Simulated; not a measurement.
**Ag3SI: the cell at several levels of theory**

One table from this session's results is given with a row withheld; the runs are named, their logs left out.

Code: an electronic-structure code. PAW datasets, plane waves, zero pressure. Spin-unpolarised throughout; all numbers are computed.

### The system as given

It is trigonal, R3 (No. 146); conventional cell a = 6.883 Å, c = 8.430 Å, 23.06 Å³ an atom. Near Ag stand 2 S at 2.52–2.54 Å and 2 I at 3.02–3.16 Å; near S stand 6 Ag at 2.52–2.54 Å; near I stand 6 Ag at 3.02–3.16 Å.

The structure in full:

Space group R3:H (No. 146). a = 6.883 Å, b = 6.883 Å, c = 8.430 Å, α = 90.00°, β = 90.00°, γ = 120.00°
```json
{"atom": "Ag", "site": "9b", "symmetry": "1", "x": "0.0510", "y": "0.4615", "z": "0.4790"}
{"atom": "S", "site": "3a", "symmetry": "3.", "x": "0.0000", "y": "0.0000", "z": "0.0319"}
{"atom": "I", "site": "3a", "symmetry": "3.", "x": "0.0000", "y": "0.0000", "z": "0.5000"}
```

The first run:

File input.yaml:

```yaml
crystal:
  lattice:
    - [3.4416866939, 1.9870587392, 2.8101254182]
    - [-3.4416866939, 1.9870587392, 2.8101254182]
    - [0.0, -3.9741174784, 2.8101254182]
  atoms:
    - { symbol: Ag, position: [0.53, 0.8895, 0.0175] }
    - { symbol: Ag, position: [0.0175, 0.53, 0.8895] }
    - { symbol: Ag, position: [0.8895, 0.0175, 0.53] }
    - { symbol: S, position: [0.0319, 0.0319, 0.0319] }
    - { symbol: I, position: [0.5, 0.5, 0.5] }
kpoints:
  mp_grid: { grid: [6, 6, 6] }
hamiltonian:
  xc: pbe
scf:
  occupations: { method: fermi_dirac, width: 0.02 }
relax:
  f_tol: 0.005
  cell: {}
```

Run with:

```sh
$ dft run input.yaml --threads 2 --pin off --max-ram 29491MiB --backend cpu --events-out ev --progress --plain --runs-dir out
```

Among the steps run: Relaxation with PBE; Relaxing with r2SCAN; PBEsol: cell and atoms; LDA: cell and atoms.

One table of the session follows, with a row left open; its other results are not shown here.

```
 level  a (Å)  c (Å)  volume (Å³/atom)
   PBE  6.967  8.595            24.085
r2SCAN      ?      ?                 ?
PBEsol  6.806  8.281            22.148
   LDA  6.715  8.149            21.218
```

Estimate the missing values for r2SCAN.

**Answer.** a (Å): 6.921; c (Å): 8.545; volume (Å³/atom): 23.629. In the column «a (Å)» it lies between PBEsol (6.806) and PBE (6.967).

The volume runs from LDA (least) to PBE (most), a spread of 13.5 %, or 4.3 % in length if all axes shared it alike.

Wall times with 5 atoms in the input: PBE relaxation, 41 s; LDA relaxation, 57 s; PBEsol relaxation, 77 s; r2SCAN relaxation, 83 s. They ran on 2 threads (processor not recorded). Each time covers all that its run computed. The program was a development build.
